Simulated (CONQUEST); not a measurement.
Crystal: CdS (Greenockite).

```xyz
8
Lattice="4.1500 0.0000 0.0000 0.0000 6.7370 0.0000 0.0000 0.0000 7.1880" Properties=species:S:1:pos:R:3 pbc="T T T"
Cd    0.0000    3.3685    2.3960
Cd    2.0750    3.3685    5.9900
Cd    0.0000    0.0000    4.7920
Cd    2.0750    0.0000    1.1980
S     0.0000    5.8949    2.3960
S     2.0750    5.8949    5.9900
S     0.0000    2.5264    4.7920
S     2.0750    2.5264    1.1980
```

| Property | Result |
| --- | --- |
| Program | CONQUEST 1.3 |
| Task | single point |
| Functional | PBE |
| Potentials or basis | PseudoDojo NC PBE, SZ, grid cutoff 120 Ha |
| k mesh | 7 × 4 × 4 |
| Occupations | fermi-dirac, width 0.05 eV |
| Spin | no spin polarisation |

On this cell: pressure 9.5 GPa; largest force 0.128 eV/Å; band gap on the k mesh 0.54 eV.

The same run follows on a disturbed copy (atoms moved at random, drawn with an rms of 0.05 Å):

```xyz
8
Lattice="4.1500 0.0000 0.0000 0.0000 6.7370 0.0000 0.0000 0.0000 7.1880" Properties=species:S:1:pos:R:3 pbc="T T T"
Cd    0.0359    3.3565    2.3446
Cd    2.1109    3.3565    5.9387
Cd    2.0652    0.0161    1.1945
Cd    4.1402    0.0161    4.7885
S     0.0052    5.8799    2.3813
S     2.0802    5.8799    5.9753
S     0.0033    2.5271    4.8138
S     2.0783    2.5271    1.2198
```

What changes?

The energy moves by +7.7 meV/atom; pressure 9.6 GPa; largest force 0.613 eV/Å; band gap on the k mesh 0.52 eV.

Forces in eV/Å, atoms in the order of the input:
```
Cd  -0.287  0.005  0.483
Cd  -0.287  0.005  0.483
Cd   0.115 -0.359 -0.089
Cd   0.115 -0.359 -0.089
S   -0.125  0.225  0.118
S   -0.125  0.225  0.118
S    0.309  0.119 -0.516
S    0.309  0.119 -0.516
```

Stress tensor (GPa, compression positive):
```
10.66 -0.27 -0.77
-0.27 10.27  0.60
-0.77  0.60  7.90
```

Caveats: the atomic basis is small; the basis of atomic orbitals isn't converged, which shifts pressures, moduli and gaps; an odd mesh through Γ misses points on the zone boundary, where band edges often lie (some runs); the box holds several primitive cells, so bands are folded and the points are those of the box's own zone (some runs).

Of two timed runs behind this (PBE single point), the shorter needed 24 s of wall time and the longer 27 s, on one thread of AMD EPYC 7R43 (Zen 3). Launch command: `Conquest`. The hosts were shared with other jobs, which can slow a run.
